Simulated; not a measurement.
**FeClO, settings compared**

Run with:

```bash
dft run input.yaml --threads 1 --pin off --max-ram 2560MiB --backend cpu --events-out ev --progress --plain --runs-dir out
```

Input:

```yaml
crystal:
  lattice:
    - [3.77394071, 0.0, 0.0]
    - [0.0, 7.90430916, 0.0]
    - [0.0, 0.0, 3.29670694]
  atoms:
    - { symbol: Fe, position: [0.25, 0.11568, 0.75], spin: 4.0 }
    - { symbol: Fe, position: [0.75, 0.88432, 0.25], spin: 4.0 }
    - { symbol: Cl, position: [0.25, 0.33003, 0.25] }
    - { symbol: Cl, position: [0.75, 0.66997, 0.75] }
    - { symbol: O, position: [0.25, 0.95168, 0.25], spin: 0.3 }
    - { symbol: O, position: [0.75, 0.04832, 0.75], spin: 0.3 }
kpoints:
  mp_grid: { grid: [5, 3, 6], shift: [0, 0, 0] }
magnetization:
  spin_polarized: true
scf:
  occupations: { method: fermi_dirac, width: 0.0387 }
hamiltonian:
  pseudopotentials: { kind: paw }
  xc: pbe
  hubbard:
    projectors: all-electron-ortho-atomic
    sites:
      - { species: Fe, l: d, u_eff: 6.6 }
      - { species: O, l: p, u_eff: 5.26 }
basis:
  ecutwfc: 420
output:
  forces: true
  stress: true
  eigenvalues: true
```

Origin of the cell: a database entry, scaled a little.

Output of this run (shortened):

```
Fe: projections on atomic orbitals take those of the free atom [Ne] 3s2 3p6 3d6 4s2, of charge +0.00 (hamiltonian.pseudopotentials.projection_atoms); the dataset's partial waves leave at most […]
Cl: projections on atomic orbitals take those of the free atom [Ne] 3s2 3p5, of charge +0.00 (hamiltonian.pseudopotentials.projection_atoms); the dataset's partial waves leave at most 2.1e-7 […]
O: projections on atomic orbitals take those of the free atom [He] 2s2 2p4, of charge +0.00 (hamiltonian.pseudopotentials.projection_atoms); the dataset's partial waves leave at most 1.9e-8 o […]
Pseudopotentials: kind: paw
Pseudopotential: Fe, paw, valence charge 16, recommended cutoff 420 eV (normal), Fe.paw
Pseudopotential: Cl, paw, valence charge 7, recommended cutoff 420 eV (normal), Cl.paw
Pseudopotential: O, paw, valence charge 6, recommended cutoff 420 eV (normal), O.paw
Functional definition: PBE
  exchange = pbe_x(kappa = kappa, mu = beta*pi^2/3)
  correlation = pbe_c(beta = beta)
Crystal: 6 atoms, lattice volume = 98.342 Å³
Basis set: ecut = 420 eV, 1957 PW (Γ), exchange–correlation on 54×108×48 points (8 copies of the dense FFT grid, shifted against one another)
[… 12 lines left out …]
Initial density: superposition of atomic densities (chi_scale 0.1, normalization cell, long waves kept (reshape's long-wave potential 0.10 eV rms))
Starting moments: Σ|m| = 8.6 μB on 4 of 6 sites
Functional: x = pbe(κ = 0.804, μ = 0.219515), c = pbe(β = 0.066725)
SCF iter   1: F=—  HF=-12244.730708 eV  Δρ=5.03e-2  dr2=1.98e0  dr2_m=1.47e0  M=10.000 μB ∫|m|=10.000 μB
SCF iter   2: F=—  HF=-12245.450448 eV  Δρ=1.90e-2  dr2=8.85e-1  dr2_m=4.90e-2  M=10.000 μB ∫|m|=10.001 μB  defer=186
SCF iter   3: F=—  HF=-12246.476570 eV  Δρ=1.24e-2  dr2=2.43e-1  dr2_m=2.99e-2  M=10.000 μB ∫|m|=10.002 μB  defer=186
SCF iter   4: F=—  HF=-12246.957040 eV  Δρ=5.33e-3  dr2=5.03e-2  dr2_m=4.79e-4  M=10.000 μB ∫|m|=10.003 μB  defer=187
SCF iter   5: F=—  HF=-12247.249644 eV  Δρ=1.72e-3  dr2=5.67e-3  dr2_m=4.22e-4  M=10.000 μB ∫|m|=10.003 μB  defer=187
[… 9 lines left out …]
SCF iter  15: F=—  HF=-12247.562915 eV  Δρ=1.39e-4  dr2=3.11e-5  dr2_m=4.07e-6  M=10.000 μB ∫|m|=10.003 μB  defer=186
SCF iter  16: F=—  HF=-12247.562920 eV  Δρ=8.67e-5  dr2=7.30e-6  dr2_m=2.08e-6  M=10.000 μB ∫|m|=10.003 μB  defer=186
SCF iter  17: F=—  HF=-12247.562925 eV  Δρ=6.26e-5  dr2=7.35e-6  dr2_m=5.55e-7  M=10.000 μB ∫|m|=10.003 μB  defer=186
SCF iter  18: F=—  HF=-12247.562926 eV  Δρ=1.68e-5  dr2=4.08e-7  dr2_m=5.28e-8  M=10.000 μB ∫|m|=10.003 μB  defer=186
SCF iter  19: F=-12247.562926 eV  HF=-12247.562926 eV  Δρ=2.71e-6  dr2=8.71e-9  dr2_m=2.12e-9  M=10.000 μB ∫|m|=10.003 μB
SCF 1 converged in 19 iterations: F = -12247.562926 eV  dr2 = 8.71e-9
SCF converged after 19 iterations
Magnetization: 10.0000 μB (34.0000 up, 24.0000 down)
Absolute magnetization: 10.0026 μB (∫|ρ↑−ρ↓|, with the PAW one-centre terms)
Spin contamination: 0.0063 ħ² per cell (⟨S²⟩ above its minimum at these occupations)
Per-site moments (μB) at R_I (Å): [(4.007852, 0.808768), (4.007852, 0.808768), (0.183676, 0.975079), (0.183676, 0.975079), (0.300713, 0.808768), (0.300713, 0.808768)]
Free energy (F): -12247.562926 eV
Harris-Foulkes:  -12247.562926 eV  (|F-HF|=5.00e-9)
Internal energy: -12247.562926 eV  (E = F + TS)
E sigma→0 (E₀):  -12247.562926 eV
Fermi energy:    6.279816 eV
--- Per-component energies (eV) ---
  E_band       = -983.043515
  E_kinetic    = 1340.278951
  E_local      = -10760.426682  (includes V_loc(G=0)·N_el)
  E_nonlocal   = 601.112707
  E_hartree    = 4634.234062
  E_xc         = -590.853738
  E_vxc        = -726.830330  (∫ρ·V_xc dr)
  E_hubbard    = 6.665400  (on-site DFT+U / exact-exchange correction)
  E_vhub       = -52.178339  (the Hubbard potential's part of the band-sum identity)
  E_paw        = -4364.956087  (= ΣΔE_a)
  E_vpaw       = -653.468161  (= ΣTr[D̂ρ^β])
  E_aug_tail   = 0.007001  (compensation charges beyond the density's cutoff)
  E_ewald      = -3113.624540
  E_smearing   = -0.000000  (= −TS)
[… 4 lines left out …]
  atom   3  Cl    -0.000000     0.439234     0.000000
  atom   4  Cl     0.000000    -0.439234    -0.000000
  atom   5  O      0.000000     0.006976    -0.000000
  atom   6  O     -0.000000    -0.006976     0.000000
  max |Σ_I F_I| component: 8.67e-19 eV/Å
--- Stress (GPa, compression-positive) ---
        7.345943      -0.000000      -0.000000
       -0.000000       5.115547       0.000000
       -0.000000       0.000000       5.580819
  P = ⅓ Tr σ = 6.0141 GPa (60.141 kbar)
Occupation matrices written to <dir>
```

The same input was run again with these changes:

1. `kpoints.mp_grid.shift` [0, 0, 0] → [0.5, 0.5, 0.5]
2. `accuracy` default → high; `scf.mixing.preconditioner` default → kerker; `hamiltonian.xc` pbe → rpbe
3. `basis.ecutwfc` 420 → "25.7 Ry"; `scf.occupations.width` 0.0387 → 0.1
4. `crystal.atoms[0].symbol` Fe → FEx; `scf.max_iter` default → 80

| run | end | SCF iterations | P (GPa) | max force component (eV/Å) | moment (μB) | ΔE(σ→0) (meV/atom) |
| --- | --- | --- | --- | --- | --- | --- |
| base | converged | 19 | 6.01 | 0.439 | 10.00 | 0 |
| 1 | converged | 21 | 6.01 | 0.440 | 10.00 | -0.15 |
| 2 | converged | 23 | 9.37 | 0.568 | 10.00 | – |
| 3 | converged | 14 | 6.10 | 0.442 | 10.00 | 40.44 |
| 4 | input refused | 0 | – | – | – | – |

Energies are compared only where functional, datasets, charge and starting cell are the same.

Not properties of the system: run 3 (too coarse or loose: `basis.ecutwfc` = "25.7 Ry").

Caveats of the base run: one start, so the magnetic state may not be the lowest.

Run 2: forces of this functional can be a tenth off on datasets made under PBE.
Run 3: the cutoff lies below the datasets' advice.

The base run took 20 s on 1 thread of Arm Neoverse V2, on a shared host, peak memory 0.5 GiB, from the program's own first density.
